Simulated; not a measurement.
Equation of state of Si

```cif
data_structure
_symmetry_space_group_name_H-M 'I4_1/amd:1'
_symmetry_Int_Tables_number 141
_cell_length_a 4.7427
_cell_length_b 4.7427
_cell_length_c 2.6585
_cell_angle_alpha 90.000
_cell_angle_beta 90.000
_cell_angle_gamma 90.000
_cell_volume 59.80
loop_
_atom_site_label
_atom_site_type_symbol
_atom_site_symmetry_multiplicity
_atom_site_Wyckoff_symbol
_atom_site_fract_x
_atom_site_fract_y
_atom_site_fract_z
_atom_site_occupancy
Si1 Si 4 b 0.00000 0.50000 0.75000 1
```

The runs use the primitive cell with vectors (-2.371, 2.371, 1.329), (2.371, -2.371, 1.329), (2.371, 2.371, -1.329) Å, to which the k mesh refers.

Symmetry: I4_1/amd, No. 141, tetragonal system. Conventional cell: a = 4.743 Å, b = 4.743 Å, c = 2.659 Å, α = 90.00°, β = 90.00°, γ = 90.00°. Si (site symmetry -4m2) has 6 Si at 2.46 to 2.66 Å as nearest neighbours.

The cell is the one relaxed in the Materials Project (mp-92), not relaxed further here; entries there can be hypothetical.

All numbers are computed: DFT, r2SCAN, all-electron LAPW, scalar-relativistic; DFT, r2SCAN, PAW with the program's default frozen-core files, scalar-relativistic.

For LAPW: a Γ-centred 16×16×16 k mesh, Fermi–Dirac smearing of 0.08 eV, basis error target 0.25 meV/atom, no spin polarisation. PAW takes a cutoff of 500 eV at this cell (files made with PBE, cores remade for this functional). The runs share mesh, smearing and spin set-up. Plane-wave (PAW) pressures include the program's estimate of the Pulay term.

The cell above is scaled evenly, with fractional coordinates and shape held.

```tsv
V/V(cell)	V (Å³/atom)	P, LAPW (GPa)	P, PAW (GPa)
0.9500	14.202	9.56	9.57
0.9750	14.576	5.82	5.83
1.0000	14.950	2.55	2.55
1.0250	15.324	-0.32	-0.33
1.0500	15.697	-2.83	-2.84
```

Task: What do Birch–Murnaghan fits to the pressures give?

Result: LAPW: V0 = 15.28 Å³/atom, B0 = 111 GPa, B0′ = 4.4; PAW: V0 = 15.28 Å³/atom, B0 = 112 GPa, B0′ = 4.4.

PAW's V0 lies 0.00 % from the all-electron value and its B0 0.2 %. With shape and internal coordinates held, B0 is an upper bound to the relaxed modulus.

Run times: 10 timed runs behind this (inputs of 2 atoms) took 13 to 81 s of wall time each (median 59 s), on one thread of Intel Xeon Platinum 8259CL (Skylake/Cascade Lake). Launch command: `dft run input.yaml --threads 1 --pin off --max-ram 2048MiB --backend cpu --events-out ev --progress --plain --runs-dir out`. The hosts were shared with other jobs. The program was a development build.
